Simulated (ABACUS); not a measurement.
# AgI (Iodargyrite) (P6_3mc) in ABACUS: equation of state

Aim: energy against volume of AgI (Iodargyrite) in PBEsol, for its equilibrium volume and stiffness.

Everything below comes from runs of ABACUS 3.10.1. Logs are shortened: lines on timing, memory, paths and dates and some standing lists are left out, and cuts for length are marked.

## Step 1: The structure

The structure is hexagonal, space group P6_3mc (No. 186). The conventional cell has a = 4.590 Å, b = 4.590 Å, c = 7.520 Å, α = 90.00°, β = 90.00°, γ = 120.00°. I (site symmetry 3m) has 4 Ag at 2.78 to 2.82 Å as nearest neighbours. Ag (site symmetry 3m) has 4 I at 2.78 to 2.82 Å as nearest neighbours.

## Step 2: Equation of state, PBEsol, 32.24 Å³/atom (volume scaled by 0.94)

INPUT

```
INPUT_PARAMETERS
suffix              AgI
calculation         scf
basis_type          pw
pseudo_dir          ./
symmetry            1
dft_functional      pbesol
ecutwfc             82
pseudo_rcut         7
nspin               1
nbands              32
ks_solver           dav
smearing_method     fd
smearing_sigma      0.00367493
scf_thr             1e-08
scf_nmax            100
mixing_type         broyden
mixing_beta         0.7
cal_force           1
cal_stress          1
kpar                4
```

STRU

```
ATOMIC_SPECIES
I 126.9045 I.upf
Ag 107.8682 Ag.upf

LATTICE_CONSTANT
1.8897261246

LATTICE_VECTORS
4.4963002390 0.0000000000 0.0000000000
-2.2481501195 3.8939102300 0.0000000000
0.0000000000 0.0000000000 7.3664875375

ATOMIC_POSITIONS
Direct

I
0.0
2
0.3333333333 0.6666666667 0.5000000000 1 1 1
0.6666666667 0.3333333333 0.0000000000 1 1 1

Ag
0.0
2
0.3333333333 0.6666666667 0.1300000000 1 1 1
0.6666666667 0.3333333333 0.6300000000 1 1 1
```

KPT

```
K_POINTS
0
Gamma
7 7 4 0 0 0
```

Potentials or basis: PseudoDojo NC SR 0.4.1 PBEsol standard, plane waves.

Run with:

```sh
OMP_NUM_THREADS=1 mpirun -np 4 abacus > log
```

running log:

```text
ABACUS v3.10.1

               Atomic-orbital Based Ab-initio Computation at UStc

 ------------------------------------------------------------------------------------

 READING GENERAL INFORMATION
                           global_out_dir = OUT.AgI/
                           global_in_card = INPUT
                               pseudo_dir = ./
                              orbital_dir =
                                    DSIZE = 4
                                    GSIZE = 1

 READING UNITCELL INFORMATION
                                    ntype = 2
                  lattice constant (Bohr) = 1.88973
              lattice constant (Angstrom) = 1

 READING ATOM TYPE 1
                               atom label = I
                      L=0, number of zeta = 1
                      L=1, number of zeta = 1
                      L=2, number of zeta = 1
             number of atom for this type = 2

 READING ATOM TYPE 2
                               atom label = Ag
                      L=0, number of zeta = 1
                      L=1, number of zeta = 1
                      L=2, number of zeta = 1
             number of atom for this type = 2

                        TOTAL ATOM NUMBER = 4
DIRECT COORDINATES
    atom                   x                   y                   z     mag                  vx                  vy                  vz
taud_I1            0.3333333333        0.6666666667        0.5000000000  0.0000        0.0000000000        0.0000000000        0.0000000000
taud_I2            0.6666666667        0.3333333333        0.0000000000  0.0000        0.0000000000        0.0000000000        0.0000000000
taud_Ag1            0.3333333333        0.6666666667        0.1300000000  0.0000        0.0000000000        0.0000000000        0.0000000000
taud_Ag2            0.6666666667        0.3333333333        0.6300000000  0.0000        0.0000000000        0.0000000000        0.0000000000

                          Volume (Bohr^3) = 870.359
                             Volume (A^3) = 128.974

 Lattice vectors: (Cartesian coordinate: in unit of a_0)
              +4.4963                  +0                  +0
             -2.24815            +3.89391                  +0
                   +0                  +0            +7.36649
 Reciprocal vectors: (Cartesian coordinate: in unit of 2 pi/a_0)
            +0.222405           +0.128406                  -0
                   -0           +0.256811                  -0
                   +0                  -0            +0.13575
 The esolver type has been set to : ksdft_pw

                PAO radial cut off (Bohr) = 7

 Read in pseudopotential file is I.upf
                     pseudopotential type = NC
          exchange-correlation functional = PBESOL
                 nonlocal core correction = 1
                        valence electrons = 7
                                     lmax = 2
                           number of zeta = 2
                     number of projectors = 6
                           L of projector = 0
[... 189 lines left out ...]
 projector 1 L=0
 projector 2 L=0
 projector 3 L=1
 projector 4 L=1
 projector 5 L=2
 projector 6 L=2
      TOTAL NUMBER OF NONLOCAL PROJECTORS = 72

 Init Non-Local PseudoPotential table :
 Init Non-Local-Pseudopotential done.

                                     npwx = 10937

 Make real space PAO into reciprocal space.
       max mesh points in Pseudopotential = 701
     dq(describe PAO in reciprocal space) = 0.01
                                    max q = 1091

 number of pseudo atomic orbitals for I is 2
WARNING: norm of atomic wavefunction # 1 of atomic type I is 0.999992, renormalized
WARNING: norm of atomic wavefunction # 2 of atomic type I is 0.999442, renormalized

 number of pseudo atomic orbitals for Ag is 4
WARNING: norm of atomic wavefunction # 3 of atomic type Ag is 0.999966, renormalized
WARNING: norm of atomic wavefunction # 4 of atomic type Ag is 0.994543, renormalized

 -------------------------------------------
[... 5 lines left out ...]

 Notice: Threshold on eigenvalues was too large.
 hsover_error=0.52 > DRHO=0.0598706
 Origin diag ethr = 0.01
 New diag ethr = 0.000115136

 Density error is 0.0700901052606
                          Error Threshold = 0.000115135721613
----------------------------------------------------------
     Energy           Rydberg                 eV
----------------------------------------------------------
 E_KohnSham     -671.4201209382      -9135.1393966086
 E_Harris       -677.9316284875      -9223.7330018495
 E_Fermi        0.5254842880         7.1495805260
----------------------------------------------------------
[... 63 lines left out ...]
 Density error is 8.26825911374e-09
                          Error Threshold = 1.71689373974e-10
----------------------------------------------------------
     Energy           Rydberg                 eV
----------------------------------------------------------
 E_KohnSham     -671.4491152787      -9135.5338848488
 E_KS(sigma->0) -671.4491152747      -9135.5338847952
 E_Harris       -671.4472300314      -9135.5082347435
 E_band         -61.5181060330       -836.9967722171
 E_one_elec     -460.4252496503      -6264.4068983168
 E_Hartree      244.5843762038       3327.7411581477
 E_xc           -107.9388467708      -1468.5833516312
 E_Ewald        -347.6693950535      -4730.2847929412
 E_entropy(-TS) -0.0000000079        -0.0000001073
 E_descf        0.0000000000         0.0000000000
 E_exx          0.0000000000         0.0000000000
 E_Fermi        0.5140429107         6.9939126022
----------------------------------------------------------

 charge density convergence is achieved
 final etot is -9135.5338848 eV
 EFERMI = 6.9939126022 eV

 STATE ENERGY(eV) AND OCCUPATIONS    NSPIN == 1
 1/6 kpoint (Cartesian) = 0.0000 0.0000 0.0000 (10937 pws)
       1       -84.4177      0.0102041
       2       -84.4177      0.0102041
       3       -47.9605      0.0102041
       4       -47.9600      0.0102041
       5       -47.9516      0.0102041
       6       -47.9516      0.0102041
[... 194 lines left out ...]
      31        12.3135    7.63562e-48
      32        13.4617    8.11719e-58

------------------------------------------------------------------------------------------
 TOTAL-FORCE (eV/Angstrom)
------------------------------------------------------------------------------------------
                        I1         0.0000000000         0.0000000000         0.1057973035
                        I2         0.0000000000         0.0000000000         0.1057973035
                       Ag1         0.0000000000         0.0000000000        -0.1057973035
                       Ag2         0.0000000000         0.0000000000        -0.1057973035
------------------------------------------------------------------------------------------

----------------------------------------------------------------
 TOTAL-STRESS (KBAR)
----------------------------------------------------------------
        13.7562975538         0.0000000000         0.0000000000
         0.0000000000        13.7562975539         0.0000000000
         0.0000000000         0.0000000000        21.8683288341
----------------------------------------------------------------
 TOTAL-PRESSURE: 16.460308 KBAR

 --------------------------------------------
 !FINAL_ETOT_IS -9135.5338848488408985 eV
 --------------------------------------------
```

stdout:

```text
ABACUS v3.10.1

               Atomic-orbital Based Ab-initio Computation at UStc

%%%%%%%%%%%%%%%%%%%%%%%%%%%%%%%%%%%%%%%%%%%%%%%%%%%%%%%%%%%%%%%%%%%%%%%%%%%%%%%%%%%%%%%%%%%%%%%%%%%%%%%%%
 Warning: the number of valence electrons in pseudopotential > 11 for Ag: [Kr] 4d10 5s1
[... 33 lines left out ...]
 TOTAL-STRESS (KBAR)
----------------------------------------------------------------
        13.7562975538         0.0000000000         0.0000000000
         0.0000000000        13.7562975539         0.0000000000
         0.0000000000         0.0000000000        21.8683288341
----------------------------------------------------------------
 TOTAL-PRESSURE: 16.460308 KBAR
```

Run time: 34 s. Hardware: 4 MPI ranks of Intel Xeon Platinum 8488C (Sapphire Rapids), shared host; peak memory 0.84 GiB.

Results:

```
Free energy            : -9135.5339 eV
Pressure               : 1.6 GPa
Largest force          : 0.106 eV/Å
Band gap on the k mesh : 1.24 eV, direct
```

Caveat: spin-orbit coupling is left out, which moves the levels of the heavy elements.

## Step 3: Equation of state, PBEsol, 32.93 Å³/atom (volume scaled by 0.96)

INPUT is that of step 2.

Changes to STRU since step 2:

```diff
@@ -8,5 +8,5 @@
 LATTICE_VECTORS
-4.4963002390 0.0000000000 0.0000000000
--2.2481501195 3.8939102300 0.0000000000
-0.0000000000 0.0000000000 7.3664875375
+4.5279653685 0.0000000000 0.0000000000
+-2.2639826842 3.9213330366 0.0000000000
+0.0000000000 0.0000000000 7.4183659196
```

KPT is that of step 2.

Potentials or basis: PseudoDojo NC SR 0.4.1 PBEsol standard, plane waves.

Run with:

```sh
OMP_NUM_THREADS=1 mpirun -np 4 abacus > log
```

It took 35 s on 4 MPI ranks of Intel Xeon Platinum 8488C (Sapphire Rapids), shared host; peak memory 0.88 GiB.

Results (log left out):

| Item | Value |
| --- | --- |
| Free energy | -9135.5553 eV |
| Pressure | 0.8 GPa |
| Largest force | 0.098 eV/Å |
| Band gap on the k mesh | 1.24 eV, direct |

Caveat: spin-orbit coupling is left out, which moves the levels of the heavy elements.

## Step 4: Equation of state, PBEsol, 33.62 Å³/atom (volume scaled by 0.98)

INPUT is that of step 3.

Changes to STRU since step 3:

```diff
@@ -8,5 +8,5 @@
 LATTICE_VECTORS
-4.5279653685 0.0000000000 0.0000000000
--2.2639826842 3.9213330366 0.0000000000
-0.0000000000 0.0000000000 7.4183659196
+4.5591937027 0.0000000000 0.0000000000
+-2.2795968513 3.9483775673 0.0000000000
+0.0000000000 0.0000000000 7.4695286806
```

KPT is that of step 3.

Run with:

```sh
OMP_NUM_THREADS=1 mpirun -np 4 abacus > log
```

It took 35 s on 4 MPI ranks of Intel Xeon Platinum 8488C (Sapphire Rapids), shared host; peak memory 0.88 GiB.

Results (log left out):

| Item | Value |
| --- | --- |
| Free energy | -9135.5630 eV |
| Pressure | 0.0 GPa |
| Largest force | 0.090 eV/Å |
| Band gap on the k mesh | 1.24 eV, direct |

Caveat: spin-orbit coupling is left out, which moves the levels of the heavy elements.

## Step 5: Equation of state, PBEsol, 34.30 Å³/atom

INPUT is that of step 4.

Changes to STRU since step 4:

```diff
@@ -8,5 +8,5 @@
 LATTICE_VECTORS
-4.5591937027 0.0000000000 0.0000000000
--2.2795968513 3.9483775673 0.0000000000
-0.0000000000 0.0000000000 7.4695286806
+4.5900000000 0.0000000000 0.0000000000
+-2.2950000000 3.9750566034 0.0000000000
+0.0000000000 0.0000000000 7.5200000000
```

KPT is that of step 4.

Potentials or basis: PseudoDojo NC SR 0.4.1 PBEsol standard, plane waves.

Run with:

```sh
OMP_NUM_THREADS=1 mpirun -np 4 abacus > log
```

running log:

```text
ABACUS v3.10.1

               Atomic-orbital Based Ab-initio Computation at UStc

 ------------------------------------------------------------------------------------

 READING GENERAL INFORMATION
                           global_out_dir = OUT.AgI/
                           global_in_card = INPUT
                               pseudo_dir = ./
                              orbital_dir =
                                    DSIZE = 4
                                    GSIZE = 1

 READING UNITCELL INFORMATION
                                    ntype = 2
                  lattice constant (Bohr) = 1.88973
[... 371 lines left out ...]
 1/6 kpoint (Cartesian) = 0.0000 0.0000 0.0000 (11597 pws)
       1       -85.0216      0.0102041
       2       -85.0216      0.0102041
       3       -48.5623      0.0102041
       4       -48.5620      0.0102041
       5       -48.5554      0.0102041
       6       -48.5554      0.0102041
[... 194 lines left out ...]
      31        11.4969    2.72484e-48
      32        12.5848    9.66834e-58

------------------------------------------------------------------------------------------
 TOTAL-FORCE (eV/Angstrom)
------------------------------------------------------------------------------------------
                        I1         0.0000000000         0.0000000000         0.0824109734
                        I2         0.0000000000         0.0000000000         0.0824109734
                       Ag1         0.0000000000         0.0000000000        -0.0824109734
                       Ag2         0.0000000000         0.0000000000        -0.0824109734
------------------------------------------------------------------------------------------

----------------------------------------------------------------
 TOTAL-STRESS (KBAR)
----------------------------------------------------------------
        -7.8126088295        -0.0000000000         0.0000000000
         0.0000000000        -7.8126088294         0.0000000000
         0.0000000000        -0.0000000000        -2.9690060648
----------------------------------------------------------------
 TOTAL-PRESSURE: -6.198075 KBAR

 --------------------------------------------
 !FINAL_ETOT_IS -9135.5586317219058401 eV
 --------------------------------------------
```

Run time: 36 s. Hardware: 4 MPI ranks of Intel Xeon Platinum 8488C (Sapphire Rapids), shared host; peak memory 0.88 GiB.

What came out:

- Free energy: -9135.5586 eV
- Pressure: -0.6 GPa
- Largest force: 0.082 eV/Å
- Band gap on the k mesh: 1.24 eV, direct

Caveat: spin-orbit coupling is left out, which moves the levels of the heavy elements.

## Step 6: Equation of state, PBEsol, 34.99 Å³/atom (volume scaled by 1.02)

INPUT is that of step 5.

Changes to STRU since step 5:

```diff
@@ -8,5 +8,5 @@
 LATTICE_VECTORS
-4.5900000000 0.0000000000 0.0000000000
--2.2950000000 3.9750566034 0.0000000000
-0.0000000000 0.0000000000 7.5200000000
+4.6203982369 0.0000000000 0.0000000000
+-2.3101991184 4.0013822488 0.0000000000
+0.0000000000 0.0000000000 7.5698027759
```

KPT is that of step 5.

Potentials or basis: PseudoDojo NC SR 0.4.1 PBEsol standard, plane waves.

Run with:

```sh
OMP_NUM_THREADS=1 mpirun -np 4 abacus > log
```

Wall time 47 s (4 MPI ranks of Intel Xeon Platinum 8488C (Sapphire Rapids), shared host); peak memory 0.92 GiB.

It converged, with:

* Free energy: -9135.5437 eV
* Pressure: -1.2 GPa
* Largest force: 0.076 eV/Å
* Band gap on the k mesh: 1.24 eV, direct

Caveat: spin-orbit coupling is left out, which moves the levels of the heavy elements.

## Step 7: Equation of state, PBEsol, 35.67 Å³/atom (volume scaled by 1.04)

INPUT is that of step 6.

Changes to STRU since step 6:

```diff
@@ -8,5 +8,5 @@
 LATTICE_VECTORS
-4.6203982369 0.0000000000 0.0000000000
--2.3101991184 4.0013822488 0.0000000000
-0.0000000000 0.0000000000 7.5698027759
+4.6504016635 0.0000000000 0.0000000000
+-2.3252008318 4.0273659785 0.0000000000
+0.0000000000 0.0000000000 7.6189587167
```

KPT is that of step 6.

Run with:

```sh
OMP_NUM_THREADS=1 mpirun -np 4 abacus > log
```

It took 51 s on 4 MPI ranks of Intel Xeon Platinum 8488C (Sapphire Rapids), shared host; peak memory 0.96 GiB.

The run converged. Its results:

| Item | Value |
| --- | --- |
| Free energy | -9135.5195 eV |
| Pressure | -1.7 GPa |
| Largest force | 0.068 eV/Å |
| Band gap on the k mesh | 1.24 eV, direct |

Caveat: spin-orbit coupling is left out, which moves the levels of the heavy elements.

## Step 8: Equation of state, PBEsol, 36.36 Å³/atom (volume scaled by 1.06)

INPUT is that of step 7.

Changes to STRU since step 7:

```diff
@@ -8,5 +8,5 @@
 LATTICE_VECTORS
-4.6504016635 0.0000000000 0.0000000000
--2.3252008318 4.0273659785 0.0000000000
-0.0000000000 0.0000000000 7.6189587167
+4.6800228549 0.0000000000 0.0000000000
+-2.3400114275 4.0530186827 0.0000000000
+0.0000000000 0.0000000000 7.6674884246
```

KPT is that of step 7.

Run with:

```sh
OMP_NUM_THREADS=1 mpirun -np 4 abacus > log
```

It took 55 s on 4 MPI ranks of Intel Xeon Platinum 8488C (Sapphire Rapids), shared host; peak memory 1 GiB.

It converged, with:

```yaml
Free_energy: -9135.4872 eV
Pressure: -2.2 GPa
Largest_force: 0.062 eV/Å
Band_gap_on_the_k_mesh: 1.24 eV, direct
```

Caveat: spin-orbit coupling is left out, which moves the levels of the heavy elements.

## Step 9: Equation of state, PBEsol

Potentials or basis: PseudoDojo NC SR 0.4.1 PBEsol standard, plane waves.

This step only gathers the single runs of the series.

What came out:

```
Equilibrium volume                        : 33.70 Å³/atom
Bulk modulus at fixed shape and positions : 34 GPa
Pressure derivative of the bulk modulus   : 5.5
```

Energy against volume, from the lowest point:
```csv
volume (Å³/atom),energy (meV/atom)
32.243,7.28
32.929,1.92
33.616,0.00
34.302,1.09
34.988,4.83
35.674,10.87
36.360,18.95
```

Caveat: the cell was scaled at fixed shape and fractional positions, which overstates the stiffness of a crystal with free parameters, most of all of layers and chains.
